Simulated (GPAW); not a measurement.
# LaSe (Pm-3m) in GPAW: convergence with k mesh

Aim: find how far k mesh must go before the results for LaSe settle, at PBE. This setting moves, with any that are tied to it; all else stays.

Program: GPAW 26.7.0. These are calculated values, not measurements. Logs are shortened: lines on timing, memory, paths and dates and some standing lists are left out, and cuts for length are marked. The log counts tension as positive stress, the text compression.

**1. The crystal as given**

Symmetry: Pm-3m, No. 221, cubic system. Conventional cell: a = 3.714 Å, b = 3.714 Å, c = 3.714 Å, α = 90.00°, β = 90.00°, γ = 90.00°. Around La (site symmetry m-3m) lie 8 Se at 3.22 Å. Around Se (site symmetry m-3m) lie 8 La at 3.22 Å.

The cell comes from a database or a generator and needn't be the stable form of this composition.

**2. With k mesh 2 × 2 × 2**

Input file run.py:

```python
from ase.dft.bandgap import bandgap
from ase.io import read, write
from ase.units import GPa
from gpaw import GPAW, PW

atoms = read('POSCAR')

calc = GPAW(mode=PW(800),
            xc='PBE',
            kpts={'size': (2, 2, 2), 'gamma': True},
            occupations={'name': 'fermi-dirac', 'width': 0.05},
            nbands=21,
            convergence={'density': 1e-05, 'energy': 1e-05},
            maxiter=100,
            txt='gpaw.txt')
atoms.calc = calc
energy = atoms.get_potential_energy()
forces = atoms.get_forces()
stress = atoms.get_stress()
calc.write('gs.gpw')
write('result.traj', atoms)
print(f'Energy: {energy:.6f} eV')
print('Forces (eV/A):')
print(forces.round(4))
print('Stress (GPa):', (stress / GPa).round(3))
print('Fermi level:', round(calc.get_fermi_level(), 4), 'eV')
print(f'Gap: {bandgap(calc)[0]:.4f} eV, direct: {bandgap(calc, direct=True)[0]:.4f} eV')
```

Input file POSCAR:

```
LaSe
1.0
    3.7135780000      0.0000000000      0.0000000000
    0.0000000000      3.7135780000      0.0000000000
    0.0000000000      0.0000000000      3.7135780000
La Se
1 1
Direct
    0.0000000000      0.0000000000      0.0000000000
    0.5000000000      0.5000000000      0.5000000000
```

Potentials or basis: GPAW PAW data sets (gpaw-data 1.2.1), pw.

Started as:

```console
> OMP_NUM_THREADS=1 python run.py
```

gpaw.txt:

```text
__  _  _
 | _ |_)|_||  |
 |__||  | ||/\| - 26.7.0

Input parameters:
  mode=PW(ecut=800.0),
  convergence={'density': 1e-05, 'energy': 1e-05},
  kpts=MonkhorstPack(size=(2, 2, 2), gamma=True),
  maxiter=100,
  nbands=21,
  occupations=Occupations(name='fermi-dirac', width=0.05),
  xc=XC(name='PBE')

Diagonalizing LCAO Hamiltonian
Converting LCAO to pw mode
   .--------.
  /|        |
 * |        |
 | |   Se   |
 | |        |
 | .--------.
 |/        /
 La-------*

Atoms  # Å, Bohr magnetons
|   | symbol |        x |        y |        z |    initial magnetic moments |
|---|--------|----------|----------|----------|-----------------------------|
| 0 |     La | 0.000000 | 0.000000 | 0.000000 | ( 0.0000,  0.0000,  0.0000) |
| 1 |     Se | 1.856789 | 1.856789 | 1.856789 | ( 0.0000,  0.0000,  0.0000) |

Unit cell  # Å
| periodic |        x |        y |        z |  lengths |    angles |
|----------|----------|----------|----------|----------|-----------|
|      yes | 3.713578 | 0.000000 | 0.000000 | 3.713578 | 90.000000 |
|      yes | 0.000000 | 3.713578 | 0.000000 | 3.713578 | 90.000000 |
|      yes | 0.000000 | 0.000000 | 3.713578 | 3.713578 | 90.000000 |

Number of symmetries: 48
Symmetry operations  # r_c * U_cc + t_c -> r_c
|    | kind |            matrix            |
|----|------|------------------------------|
|  0 |  E   |  1, 0, 0,  0, 1, 0,  0, 0, 1 |
|  1 |  σ   |  1, 0, 0,  0, 1, 0,  0, 0,-1 |
|  2 |  σ   |  1, 0, 0,  0, 0, 1,  0, 1, 0 |
|  3 |  C4  |  1, 0, 0,  0, 0, 1,  0,-1, 0 |
|  4 |  C4  |  1, 0, 0,  0, 0,-1,  0, 1, 0 |
|  5 |  σ   |  1, 0, 0,  0, 0,-1,  0,-1, 0 |
|  6 |  σ   |  1, 0, 0,  0,-1, 0,  0, 0, 1 |
|  7 |  C2  |  1, 0, 0,  0,-1, 0,  0, 0,-1 |
|  8 |  σ   |  0, 1, 0,  1, 0, 0,  0, 0, 1 |
|  9 |  C2  |  0, 1, 0,  1, 0, 0,  0, 0,-1 |
| 10 |  C3  |  0, 1, 0,  0, 0, 1,  1, 0, 0 |
| 11 |  S6  |  0, 1, 0,  0, 0, 1, -1, 0, 0 |
| 12 |  S6  |  0, 1, 0,  0, 0,-1,  1, 0, 0 |
| 13 |  C3  |  0, 1, 0,  0, 0,-1, -1, 0, 0 |
| 14 |  C4  |  0, 1, 0, -1, 0, 0,  0, 0, 1 |
| 15 |  S4  |  0, 1, 0, -1, 0, 0,  0, 0,-1 |
| 16 |  C3  |  0, 0, 1,  1, 0, 0,  0, 1, 0 |
| 17 |  S6  |  0, 0, 1,  1, 0, 0,  0,-1, 0 |
| 18 |  σ   |  0, 0, 1,  0, 1, 0,  1, 0, 0 |
| 19 |  C4  |  0, 0, 1,  0, 1, 0, -1, 0, 0 |
| 20 |  C2  |  0, 0, 1,  0,-1, 0,  1, 0, 0 |
| 21 |  S4  |  0, 0, 1,  0,-1, 0, -1, 0, 0 |
| 22 |  S6  |  0, 0, 1, -1, 0, 0,  0, 1, 0 |
| 23 |  C3  |  0, 0, 1, -1, 0, 0,  0,-1, 0 |
| 24 |  S6  |  0, 0,-1,  1, 0, 0,  0, 1, 0 |
| 25 |  C3  |  0, 0,-1,  1, 0, 0,  0,-1, 0 |
| 26 |  C4  |  0, 0,-1,  0, 1, 0,  1, 0, 0 |
| 27 |  σ   |  0, 0,-1,  0, 1, 0, -1, 0, 0 |
| 28 |  S4  |  0, 0,-1,  0,-1, 0,  1, 0, 0 |
| 29 |  C2  |  0, 0,-1,  0,-1, 0, -1, 0, 0 |
| 30 |  C3  |  0, 0,-1, -1, 0, 0,  0, 1, 0 |
| 31 |  S6  |  0, 0,-1, -1, 0, 0,  0,-1, 0 |
| 32 |  C4  |  0,-1, 0,  1, 0, 0,  0, 0, 1 |
| 33 |  S4  |  0,-1, 0,  1, 0, 0,  0, 0,-1 |
| 34 |  S6  |  0,-1, 0,  0, 0, 1,  1, 0, 0 |
| 35 |  C3  |  0,-1, 0,  0, 0, 1, -1, 0, 0 |
| 36 |  C3  |  0,-1, 0,  0, 0,-1,  1, 0, 0 |
| 37 |  S6  |  0,-1, 0,  0, 0,-1, -1, 0, 0 |
| 38 |  σ   |  0,-1, 0, -1, 0, 0,  0, 0, 1 |
| 39 |  C2  |  0,-1, 0, -1, 0, 0,  0, 0,-1 |
| 40 |  σ   | -1, 0, 0,  0, 1, 0,  0, 0, 1 |
| 41 |  C2  | -1, 0, 0,  0, 1, 0,  0, 0,-1 |
| 42 |  C2  | -1, 0, 0,  0, 0, 1,  0, 1, 0 |
| 43 |  S4  | -1, 0, 0,  0, 0, 1,  0,-1, 0 |
| 44 |  S4  | -1, 0, 0,  0, 0,-1,  0, 1, 0 |
| 45 |  C2  | -1, 0, 0,  0, 0,-1,  0,-1, 0 |
| 46 |  C2  | -1, 0, 0,  0,-1, 0,  0, 0, 1 |
| 47 |  i   | -1, 0, 0,  0,-1, 0,  0, 0,-1 |

BZ-sampling:
  Number of BZ points: 8
  Number of IBZ points: 4

  Monkhorst-Pack size: [2, 2, 2]
  Monkhorst-Pack shift: [0.25, 0.25, 0.25]

K-points  # in reciprocal-cell coordinates
|   |                                coordinates |     weight |
|---|--------------------------------------------|------------|
| 0 | (  0.00000000,   0.00000000,   0.00000000) | 0.12500000 |
| 1 | (  0.50000000,   0.00000000,   0.00000000) | 0.37500000 |
| 2 | (  0.50000000,   0.50000000,   0.00000000) | 0.37500000 |
| 3 | (  0.50000000,   0.50000000,   0.50000000) | 0.12500000 |

Plane wave coefficients: 2666
Cutoff: 800.0 eV

Spin-components: 1 (collinear spins)
Bands:           21
Projectors:      13
Spin-degeneracy: 2
Datatype:        complex128

Parallelization:
  kpt:    1
  domain: 1
  band:   1

Density:
  Valence electrons: 17.0
  Components: 1
  Grid points: [25 25 25]
  Charge: 0.0  # |e|

Potential:
  Grid points: [25 25 25]

species:
  La:
    name:    Lanthanum
    Z:       57.0
    valence: 11
    core:    46
    charge:  0.0  # [|e|]
    compensation charges:
      type: gauss
      rc: 0.35  # [Å]
      lmax: 2
    cutoffs:
      filter: 1.17  # [Å]
      core: 2.19  # [Å]
    projectors
    | kind |    occ | energy [eV] | rcut [Å] |
    |------|--------|-------------|----------|
    |   5s |  2.000 |     -38.923 |    1.164 |
    |   6s |  2.000 |      -3.679 |    1.164 |
    |   5p |  6.000 |     -22.400 |    1.164 |
    |   6p |  0.000 |      -1.352 |    1.164 |
    |   5d |  1.000 |      -3.090 |    1.164 |
    |   4f |  0.000 |      -4.340 |    1.164 |
    |    d |        |      24.122 |    1.164 |
    |    f |        |      22.872 |    1.164 |

    Using partial waves for La as LCAO basis

  Se:
    name:    Selenium
    Z:       34.0
    valence: 6
    core:    28
    charge:  0.0  # [|e|]
    compensation charges:
      type: gauss
      rc: 0.27  # [Å]
      lmax: 2
    cutoffs:
      filter: 1.77  # [Å]
      core: 2.67  # [Å]
    projectors
    | kind |    occ | energy [eV] | rcut [Å] |
    |------|--------|-------------|----------|
    |   4s |  2.000 |     -17.277 |    0.847 |
    |   4p |  4.000 |      -6.512 |    1.005 |
    |    s |        |       9.935 |    0.847 |
    |    p |        |      20.699 |    1.005 |
    |    d |        |       0.000 |    0.847 |

    Using partial waves for Se as LCAO basis

Reference energy: -297216.654852  # eV

eigensolver:
  PPCG
  Converge bands: occupied
  niter=2

density mixing:
  MSR1-Mixer
  Pratt-step length: 0.05
  Maximum mixing coefficient: 0.75
  Old densities: 10
  SVD Regularization: 0.005
  Good broyden scale: 1.0
  Trust region scale: 1.0
  Backstep threshold: 4.0
  History deletion threshold: 6.0
  Fourier metric: weight=20.0, sigma=0.015

occupation numbers:
  Fermi-Dirac:
    width: 0.0500  # eV

poisson solver:
  ecut: 6400.0  # eV

xc functional:
  name: PBE with 2 nearest neighbor stencil

convergence criteria:
- Maximum integral of absolute [dens]ity change: 1e-05 electrons / valence electron
- Maximum [total energy] change in last 3 cyles: 1e-05 eV / valence electron
- Maximum integral of absolute [eigenst]ate change: 4e-08 eV^2 / valence electron
maximum number of iterations: 100

SCF iterations
|iter     | |      energy | eigst |  dens |
|---------|-|-------------|-------|-------|
|iter:   1| |  -11.515914 | -0.43 |       |
|iter:   2| |  -11.482360 | -2.72 | -1.26 |
|iter:   3| |  -11.405599 | -1.87 | -1.30 |
|iter:   4| |  -11.409213 | -3.19 | -1.86 |
|iter:   5| |  -11.410121 | -3.18 | -2.12 |
|iter:   6| |  -11.410183 | -5.10 | -3.10 |
|iter:   7| |  -11.410175c| -6.50 | -3.61 |
|iter:   8| |  -11.410174c| -7.83c| -4.53 |
|iter:   9| |  -11.410173c| -8.12c| -5.04c|

Converged in 9 steps
Energy contributions relative to reference atoms: (reference = -297216.654852)

Energy contributions:
  Kinetic:          21.753029
  Coulomb:         -17.673587
  Zero:             -0.546147
  External:          0.000000
  Xc:              -14.928462
  Entropy:          -0.030014
  Spinorbit:         0.000000
  ----------------------------
  Free energy:     -11.425180
  Extrapolated:    -11.410173

dipole moment: (-23.719413, -23.719413, -23.719413)  # |e|*Ang

Fermi level: 10.318
Eigenvalues  # (at kpt = [0.000, 0.000, 0.000])
| band index |      eig [eV] | occ [0-2] |
|------------|---------------|-----------|
|          0 |       -22.348 |     2.000 |
|        ... |               |           |
|          2 |        -5.708 |     2.000 |
|          3 |        -5.708 |     2.000 |
|          4 |        -2.752 |     2.000 |
|          5 |         9.112 |     2.000 |
|          6 |         9.112 |     2.000 |
|          7 |         9.112 |     2.000 |
[... 8 lines left out ...]
|         16 |        13.073 |     0.000 |
|         17 |        13.097 |     0.000 |
|        ... |               |           |
|         20 |        14.742 |     0.000 |

No gap
No difference between direct/indirect transitions

Forces  # eV/Ang
|       x |       y |       z |
|---------|---------|---------|
| 0.00000 | 0.00000 | 0.00000 |  # La   0
| 0.00000 | 0.00000 | 0.00000 |  # Se   1

Stress tensor  # eV/Ang^3
|         x |         y |         z |
|-----------|-----------|-----------|
| -0.012911 |  0.000000 |  0.000000 |
|  0.000000 | -0.012911 |  0.000000 |
|  0.000000 |  0.000000 | -0.012911 |

# Writing to gs.gpw (mode='')
```

Run time: 4.5 s. Hardware: 1 thread of Intel Xeon 6975P-C (Granite Rapids), shared host; peak memory 0.18 GiB.

Results:

```
Free energy            : -11.4252 eV
Pressure               : 2.1 GPa
Band gap on the k mesh : none (metal or under the smearing width)
```

**3. With k mesh 3 × 3 × 3**

run.py, as its differences from that of step 2:

```diff
@@ -9,3 +9,3 @@
             xc='PBE',
-            kpts={'size': (2, 2, 2), 'gamma': True},
+            kpts={'size': (3, 3, 3), 'gamma': True},
             occupations={'name': 'fermi-dirac', 'width': 0.05},
```

POSCAR is that of step 2.

Potentials or basis: GPAW PAW data sets (gpaw-data 1.2.1), pw.

Started as:

```console
> OMP_NUM_THREADS=1 python run.py
```

Wall time 4.5 s (1 thread of Intel Xeon 6975P-C (Granite Rapids), shared host); peak memory 0.17 GiB.

Results:

- Free energy: -11.8057 eV
- Pressure: -0.4 GPa
- Band gap on the k mesh: none (metal or under the smearing width)

**4. With k mesh 4 × 4 × 4**

run.py, as its differences from that of step 3:

```diff
@@ -9,3 +9,3 @@
             xc='PBE',
-            kpts={'size': (3, 3, 3), 'gamma': True},
+            kpts={'size': (4, 4, 4), 'gamma': True},
             occupations={'name': 'fermi-dirac', 'width': 0.05},
```

POSCAR is that of step 3.

Started as:

```console
> OMP_NUM_THREADS=1 python run.py
```

It took 6.8 s on 1 thread of Intel Xeon 6975P-C (Granite Rapids), shared host; peak memory 0.18 GiB.

It converged, with:

```
Free energy            : -11.7503 eV
Pressure               : 0.2 GPa
Band gap on the k mesh : none (metal or under the smearing width)
```

**5. With k mesh 5 × 5 × 5**

run.py, as its differences from that of step 4:

```diff
@@ -9,3 +9,3 @@
             xc='PBE',
-            kpts={'size': (4, 4, 4), 'gamma': True},
+            kpts={'size': (5, 5, 5), 'gamma': True},
             occupations={'name': 'fermi-dirac', 'width': 0.05},
```

POSCAR is that of step 4.

Started as:

```console
> OMP_NUM_THREADS=1 python run.py
```

Run time: 7 s. Hardware: 1 thread of Intel Xeon 6975P-C (Granite Rapids), shared host; peak memory 0.18 GiB.

Results (log left out):

* Free energy: -11.7364 eV
* Pressure: 0.2 GPa
* Band gap on the k mesh: none (metal or under the smearing width)

**6. With k mesh 6 × 6 × 6**

run.py, as its differences from that of step 5:

```diff
@@ -9,3 +9,3 @@
             xc='PBE',
-            kpts={'size': (5, 5, 5), 'gamma': True},
+            kpts={'size': (6, 6, 6), 'gamma': True},
             occupations={'name': 'fermi-dirac', 'width': 0.05},
```

POSCAR is that of step 5.

Potentials or basis: GPAW PAW data sets (gpaw-data 1.2.1), pw.

Started as:

```console
> OMP_NUM_THREADS=1 python run.py
```

Run time: 11 s. Hardware: 1 thread of Intel Xeon 6975P-C (Granite Rapids), shared host; peak memory 0.19 GiB.

It converged, with:

```
Free energy            : -11.7127 eV
Pressure               : 0.3 GPa
Band gap on the k mesh : none (metal or under the smearing width)
```

**7. With k mesh 7 × 7 × 7**

run.py, as its differences from that of step 6:

```diff
@@ -9,3 +9,3 @@
             xc='PBE',
-            kpts={'size': (6, 6, 6), 'gamma': True},
+            kpts={'size': (7, 7, 7), 'gamma': True},
             occupations={'name': 'fermi-dirac', 'width': 0.05},
```

POSCAR is that of step 6.

Started as:

```console
> OMP_NUM_THREADS=1 python run.py
```

Run time: 11 s. Hardware: 1 thread of Intel Xeon 6975P-C (Granite Rapids), shared host; peak memory 0.19 GiB.

The run converged. Its results:

| Quantity | Value |
| --- | --- |
| Free energy | -11.7274 eV |
| Pressure | 0.1 GPa |
| Band gap on the k mesh | none (metal or under the smearing width) |

**8. With k mesh 8 × 8 × 8**

run.py, as its differences from that of step 7:

```diff
@@ -9,3 +9,3 @@
             xc='PBE',
-            kpts={'size': (7, 7, 7), 'gamma': True},
+            kpts={'size': (8, 8, 8), 'gamma': True},
             occupations={'name': 'fermi-dirac', 'width': 0.05},
```

POSCAR is that of step 7.

Started as:

```console
> OMP_NUM_THREADS=1 python run.py
```

It took 18 s on 1 thread of Intel Xeon 6975P-C (Granite Rapids), shared host; peak memory 0.22 GiB.

Results (log left out):

- Free energy: -11.7419 eV
- Pressure: 0.1 GPa
- Band gap on the k mesh: none (metal or under the smearing width)

**9. With k mesh 10 × 10 × 10**

run.py, as its differences from that of step 8:

```diff
@@ -9,3 +9,3 @@
             xc='PBE',
-            kpts={'size': (8, 8, 8), 'gamma': True},
+            kpts={'size': (10, 10, 10), 'gamma': True},
             occupations={'name': 'fermi-dirac', 'width': 0.05},
```

POSCAR is that of step 8.

Potentials or basis: GPAW PAW data sets (gpaw-data 1.2.1), pw.

Started as:

```console
> OMP_NUM_THREADS=1 python run.py
```

It took 26 s on 1 thread of Intel Xeon 6975P-C (Granite Rapids), shared host; peak memory 0.25 GiB.

It converged, with:

| Item | Value |
| --- | --- |
| Free energy | -11.7335 eV |
| Pressure | 0.2 GPa |
| Band gap on the k mesh | none (metal or under the smearing width) |

**10. Summary**

| k mesh | energy less the tightest run, at zero smearing (meV/atom) | pressure (GPa) | SCF cycles | CPU time (s) | peak memory (GiB) |
| --- | --- | --- | --- | --- | --- |
| 2 × 2 × 2 | 157.46 | 2.07 | 9 | 4.5 | 0.18 |
| 3 × 3 × 3 | -32.64 | -0.39 | 9 | 4.5 | 0.17 |
| 4 × 4 × 4 | -7.99 | 0.15 | 9 | 6.8 | 0.18 |
| 5 × 5 × 5 | -2.77 | 0.21 | 9 | 6.9 | 0.18 |
| 6 × 6 × 6 | 10.58 | 0.25 | 9 | 11 | 0.19 |
| 7 × 7 × 7 | 3.71 | 0.05 | 9 | 11 | 0.19 |
| 8 × 8 × 8 | -4.96 | 0.07 | 9 | 18 | 0.22 |
| 10 × 10 × 10 | 0.00 | 0.17 | 9 | 26 | 0.25 |

Not settled before the last step: the energy (to 1 meV/atom), the pressure (to 0.1 GPa). Meshes of other sizes hit other points, so gaps and Fermi surfaces needn't settle smoothly. The tightest run that finished is the yardstick and may itself not be fully converged.

Caveats: one-centre terms of the f shell are cut off.
